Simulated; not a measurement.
The system is SnS.

```
CELL_PARAMETERS angstrom
0.00000 3.26514 3.26514
3.26514 0.00000 3.26514
3.26514 3.26514 0.00000
ATOMIC_POSITIONS crystal
Sn 0.00000 0.00000 0.00000
S 0.25000 0.25000 0.25000
```

Measurements of this composition are mostly on another form, of space group No. 62.

Base run:

```yaml
Program: an electronic-structure code
Functional: HSE06
Potentials_or_basis: all-electron PAW datasets made for the crystal
Cutoff: 270 eV (chosen from the basis error)
k_mesh: 4 × 4 × 4
Occupations: fermi-dirac, width 0.05 eV
Spin: no spin polarisation
```

Its results: band gap on the k mesh 0.56 eV, indirect (least direct gap 1.19 eV); pressure -0.7 GPa.

**Question.** The run is repeated on the same cell with these changes: functional from HSE06 to PBE0. What comes out?

**Answer.** Band gap on the k mesh 1.18 eV, indirect (least direct gap 1.84 eV); pressure -0.7 GPa.

Caveats: spin-orbit coupling is left out, which moves the levels of the heavy elements.

A k mesh can miss the band edges.

Wall times with 2 atoms in the input: HSE06 single point, 2.3 min; PBE0 single point, 3.6 min. They ran on one thread of Intel Xeon at 2.5 GHz (Skylake/Cascade Lake). The times give a sense of scale, and aren't a controlled comparison. The hosts were shared, so the times are rough. The program was a development build.
